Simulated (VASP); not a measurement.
A run of VASP 6.6.1 is set up as follows.

The input POSCAR:

```
TiBe2
1.0
    0.0000000000      3.2188595323      3.2188595323
    3.2188595323      0.0000000000      3.2188595323
    3.2188595323      3.2188595323      0.0000000000
Ti Be
2 4
Direct
    0.5000000000      0.5000000000      0.5000000000
    0.7500000000      0.7500000000      0.7500000000
    0.1250000000      0.1250000000      0.1250000000
    0.6250000000      0.1250000000      0.1250000000
    0.1250000000      0.1250000000      0.6250000000
    0.1250000000      0.6250000000      0.1250000000
```

INCAR.step1

```
ALGO = Normal ; EDIFF = 1E-5
ENCUT = 520 ; GGA = PE
ISIF = 2 ; ISMEAR = 1
LASPH = True ; LCHARG = False
LREAL = False ; LWAVE = True
NELM = 100 ; PREC = Accurate
SIGMA = 0.2
```

Contents of INCAR.step2:

```
ALGO = Normal ; EDIFF = 1E-6
ENCUT = 520 ; ISIF = 2
ISMEAR = 1 ; ISTART = 1
LASPH = True ; LCHARG = False
LREAL = False ; LWAVE = False
METAGGA = MBJ ; NELM = 100
PREC = Accurate ; SIGMA = 0.2
```

Contents of KPOINTS:

```
k-points
0
Gamma
  7 7 7
```

Potentials or basis: VASP PAW PBE potentials, release 64 (Ti_sv, Be).

Launch:

```sh
$ cat potpaw_PBE.64/Ti_sv/POTCAR potpaw_PBE.64/Be/POTCAR > POTCAR
$ cp INCAR.step1 INCAR
$ mpirun -np 1 vasp_std > vasp.out
$ cp INCAR.step2 INCAR
$ mpirun -np 1 vasp_std > vasp.out
```

(1) Predict the band gap on the k mesh.

## Answers

(1) none (metal or under the smearing width).

Time and hardware: the TB-mBJ single point behind this (6 atoms in its input) took 66 s (wall time) on one MPI rank of Intel Xeon 6975P-C (Granite Rapids). The host was shared with other jobs.
